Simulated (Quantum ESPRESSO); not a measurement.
# ZrSe2 (P-3m1) in Quantum ESPRESSO: settings compared, part 2 of 4

Quantum ESPRESSO 7.5.

### 3 Band structure, LDA

Input file pw.in:

```
&CONTROL
  calculation = 'scf'
  prefix = 'pwscf'
  outdir = './tmp'
  pseudo_dir = './pseudo'
  tprnfor = .true.
  tstress = .true.
  disk_io = 'low'
/
&SYSTEM
  ibrav = 0
  nat = 3
  ntyp = 2
  ecutwfc = 45
  ecutrho = 360
  nbnd = 19
  occupations = 'smearing'
  smearing = 'fd'
  degauss = 0.00367493
/
&ELECTRONS
  conv_thr = 6d-10
  electron_maxstep = 120
  mixing_beta = 0.5
/
ATOMIC_SPECIES
Zr    91.2240 zr_lda_v1.uspp.F.UPF
Se    78.9710 se_lda_v1.uspp.F.UPF
CELL_PARAMETERS bohr
   7.1771798213    0.0000000000    0.0000000000
  -3.5885899107    6.2156200529    0.0000000000
   0.0000000000    0.0000000000   11.7011841637
ATOMIC_POSITIONS bohr
Zr     0.0000000000    0.0000000000    0.0000000000
Se     3.5885899110    2.0718733507    8.7758881228
Se    -0.0000000004    4.1437467021    2.9252960409
K_POINTS automatic
8 8 5 0 0 0
```

Input file bands.in:

```
&CONTROL
  calculation = 'bands'
  prefix = 'pwscf'
  outdir = './tmp'
  pseudo_dir = './pseudo'
  disk_io = 'low'
  verbosity = 'high'
/
&SYSTEM
  ibrav = 0
  nat = 3
  ntyp = 2
  ecutwfc = 45
  ecutrho = 360
  nbnd = 19
  occupations = 'smearing'
  smearing = 'fd'
  degauss = 0.00367493
/
&ELECTRONS
  conv_thr = 1d-08
  electron_maxstep = 120
  mixing_beta = 0.5
  diago_full_acc = .true.
/
ATOMIC_SPECIES
Zr    91.2240 zr_lda_v1.uspp.F.UPF
Se    78.9710 se_lda_v1.uspp.F.UPF
CELL_PARAMETERS bohr
   7.1771798213    0.0000000000    0.0000000000
  -3.5885899107    6.2156200529    0.0000000000
   0.0000000000    0.0000000000   11.7011841637
ATOMIC_POSITIONS bohr
Zr     0.0000000000    0.0000000000    0.0000000000
Se     3.5885899110    2.0718733507    8.7758881228
Se    -0.0000000004    4.1437467021    2.9252960409
K_POINTS crystal
60
 0.0000000000  0.0000000000  0.0000000000 1
 0.0625000000  0.0000000000  0.0000000000 1
 0.1250000000  0.0000000000  0.0000000000 1
 0.1875000000  0.0000000000  0.0000000000 1
 0.2500000000  0.0000000000  0.0000000000 1
 0.3125000000  0.0000000000  0.0000000000 1
 0.3750000000  0.0000000000  0.0000000000 1
 0.4375000000  0.0000000000  0.0000000000 1
 0.5000000000  0.0000000000  0.0000000000 1
 0.4583333333  0.0833333333  0.0000000000 1
 0.4166666667  0.1666666667  0.0000000000 1
 0.3750000000  0.2500000000  0.0000000000 1
 0.3333333333  0.3333333333  0.0000000000 1
 0.2962962963  0.2962962963  0.0000000000 1
 0.2592592593  0.2592592593  0.0000000000 1
 0.2222222222  0.2222222222  0.0000000000 1
 0.1851851852  0.1851851852  0.0000000000 1
 0.1481481481  0.1481481481  0.0000000000 1
 0.1111111111  0.1111111111  0.0000000000 1
 0.0740740741  0.0740740741  0.0000000000 1
 0.0370370370  0.0370370370  0.0000000000 1
 0.0000000000  0.0000000000  0.0000000000 1
 0.0000000000  0.0000000000  0.1250000000 1
 0.0000000000  0.0000000000  0.2500000000 1
 0.0000000000  0.0000000000  0.3750000000 1
 0.0000000000  0.0000000000  0.5000000000 1
 0.0625000000  0.0000000000  0.5000000000 1
 0.1250000000  0.0000000000  0.5000000000 1
 0.1875000000  0.0000000000  0.5000000000 1
 0.2500000000  0.0000000000  0.5000000000 1
 0.3125000000  0.0000000000  0.5000000000 1
 0.3750000000  0.0000000000  0.5000000000 1
 0.4375000000  0.0000000000  0.5000000000 1
 0.5000000000  0.0000000000  0.5000000000 1
 0.4666666667  0.0666666667  0.5000000000 1
 0.4333333333  0.1333333333  0.5000000000 1
 0.4000000000  0.2000000000  0.5000000000 1
 0.3666666667  0.2666666667  0.5000000000 1
 0.3333333333  0.3333333333  0.5000000000 1
 0.3000000000  0.3000000000  0.5000000000 1
 0.2666666667  0.2666666667  0.5000000000 1
 0.2333333333  0.2333333333  0.5000000000 1
 0.2000000000  0.2000000000  0.5000000000 1
 0.1666666667  0.1666666667  0.5000000000 1
 0.1333333333  0.1333333333  0.5000000000 1
 0.1000000000  0.1000000000  0.5000000000 1
 0.0666666667  0.0666666667  0.5000000000 1
 0.0333333333  0.0333333333  0.5000000000 1
 0.0000000000  0.0000000000  0.5000000000 1
 0.5000000000  0.0000000000  0.5000000000 1
 0.5000000000  0.0000000000  0.4000000000 1
 0.5000000000  0.0000000000  0.3000000000 1
 0.5000000000  0.0000000000  0.2000000000 1
 0.5000000000  0.0000000000  0.1000000000 1
 0.5000000000  0.0000000000  0.0000000000 1
 0.3333333333  0.3333333333  0.0000000000 1
 0.3333333333  0.3333333333  0.1250000000 1
 0.3333333333  0.3333333333  0.2500000000 1
 0.3333333333  0.3333333333  0.3750000000 1
 0.3333333333  0.3333333333  0.5000000000 1
```

Potentials or basis: GBRV 1.5 LDA.

Run with:

```bash
$ OMP_NUM_THREADS=1 pw.x -in pw.in > pw.out
$ OMP_NUM_THREADS=1 pw.x -in bands.in > bands.out
```

pw.out:

```text
This program is part of the open-source Quantum ESPRESSO suite
     for quantum simulation of materials; please cite
         "P. Giannozzi et al., J. Phys.:Condens. Matter 21 395502 (2009);
         "P. Giannozzi et al., J. Phys.:Condens. Matter 29 465901 (2017);
         "P. Giannozzi et al., J. Chem. Phys. 152 154105 (2020);
     in publications or presentations arising from this work. More details at

     Message from routine setup:
     using ibrav=0 with symmetry is DISCOURAGED, use correct ibrav instead

     G-vector sticks info
     --------------------
     sticks:   dense  smooth     PW     G-vecs:    dense   smooth      PW
     Sum        1285     649    199                60239    21409    3417

     Using Slab Decomposition

     bravais-lattice index     =            0
     lattice parameter (alat)  =       7.1772  a.u.
     unit-cell volume          =     521.9971 (a.u.)^3
     number of atoms/cell      =            3
     number of atomic types    =            2
     number of electrons       =        24.00
[... 442 lines left out ...]
     4.3484   4.5833   5.2108   5.6205   7.8837   9.2776   9.6217  11.1740
    12.4003  12.6727  13.7521

     the Fermi energy is     7.1434 ev

!    total energy              =    -185.96546481 Ry
     estimated scf accuracy    <          4.5E-10 Ry
     smearing contrib. (-TS)   =      -0.00005433 Ry
     internal energy E=F+TS    =    -185.96541048 Ry

     The total energy is F=E-TS. E is the sum of the following terms:
     one-electron contribution =     -49.49537606 Ry
     hartree contribution      =      32.85537326 Ry
     xc contribution           =     -76.28546128 Ry
     ewald contribution        =     -93.03994639 Ry

     convergence has been achieved in   9 iterations

     negative rho (up, down):  6.315E-02 0.000E+00

     Forces acting on atoms (cartesian axes, Ry/au):

     atom    1 type  1   force =     0.00000000   -0.00000000    0.00000000
     atom    2 type  2   force =     0.00000000    0.00000000    0.00271147
     atom    3 type  2   force =    -0.00000000   -0.00000000   -0.00271147

     Total force =     0.003835     Total SCF correction =     0.000039

     Computing stress (Cartesian axis) and pressure

     negative rho (up, down):  6.315E-02 0.000E+00
          total   stress  (Ry/bohr**3)                   (kbar)     P=      -31.51
  -0.00025721  -0.00000000   0.00000000          -37.84       -0.00        0.00
  -0.00000000  -0.00025721   0.00000000           -0.00      -37.84        0.00
   0.00000000   0.00000000  -0.00012828            0.00        0.00      -18.87

=------------------------------------------------------------------------------=
   JOB DONE.
=------------------------------------------------------------------------------=
```

bands.out:

```text
This program is part of the open-source Quantum ESPRESSO suite
     for quantum simulation of materials; please cite
         "P. Giannozzi et al., J. Phys.:Condens. Matter 21 395502 (2009);
         "P. Giannozzi et al., J. Phys.:Condens. Matter 29 465901 (2017);
         "P. Giannozzi et al., J. Chem. Phys. 152 154105 (2020);
     in publications or presentations arising from this work. More details at

[... 472 lines left out ...]
    11.3148  11.4575  11.9274
[... 351 lines left out ...]
   -42.3250 -20.4620 -20.4620 -20.3914  -5.0855  -5.0855   3.2433   3.2433
     3.6013   4.6055   4.9898   4.9898   8.6689   9.1188   9.1188  11.8506
    11.8506  14.4160  14.4160

=------------------------------------------------------------------------------=
   JOB DONE.
=------------------------------------------------------------------------------=
```

It took 78 s on 1 thread of Intel Xeon Platinum 8488C (Sapphire Rapids), shared host; peak memory 0.28 GiB.

What came out:

| Quantity | Value |
| --- | --- |
| Free energy | -2530.1890 eV |
| Pressure | -3.2 GPa |
| Largest force | 0.070 eV/Å |
| Band gap on the k mesh | 0.33 eV, indirect (least direct gap 0.98 eV) |
| Band gap along the path | 0.29 eV, indirect (least direct gap 0.98 eV) |

Forces on the atoms (eV/Å):
```
Zr   0.000  0.000  0.000
Se   0.000  0.000  0.070
Se   0.000  0.000 -0.070
```

Stress tensor (GPa, compression positive):
```
-3.78  0.00  0.00
 0.00 -3.78  0.00
 0.00  0.00 -1.89
```

Levels at the corners of the path, in eV from the valence-band top:
```
point  band 9  band 10  band 11  band 12  band 13  band 14  band 15  band 16
    Γ   -2.74    -0.06    -0.06    -0.01     0.97     0.97     1.49     4.32
    M   -2.70    -2.51    -2.16    -1.37     0.49     2.43     2.77     4.77
    K   -3.58    -2.33    -2.33    -1.76     1.60     2.53     2.53     4.02
    Γ   -2.74    -0.06    -0.06    -0.01     0.97     0.97     1.49     4.32
    A   -2.69    -2.13    -0.22    -0.22     0.94     0.94     1.87     4.72
    L   -2.69    -2.54    -1.06    -0.98     0.29     2.43     2.75     4.47
    H   -3.40    -2.39    -2.01    -2.01     1.67     2.12     2.12     4.85
    A   -2.69    -2.13    -0.22    -0.22     0.94     0.94     1.87     4.72
    L   -2.69    -2.54    -1.06    -0.98     0.29     2.43     2.75     4.47
    M   -2.70    -2.51    -2.16    -1.37     0.49     2.43     2.77     4.77
    K   -3.58    -2.33    -2.33    -1.76     1.60     2.53     2.53     4.02
    H   -3.40    -2.39    -2.01    -2.01     1.67     2.12     2.12     4.85
```

[end of part 2 of 4]
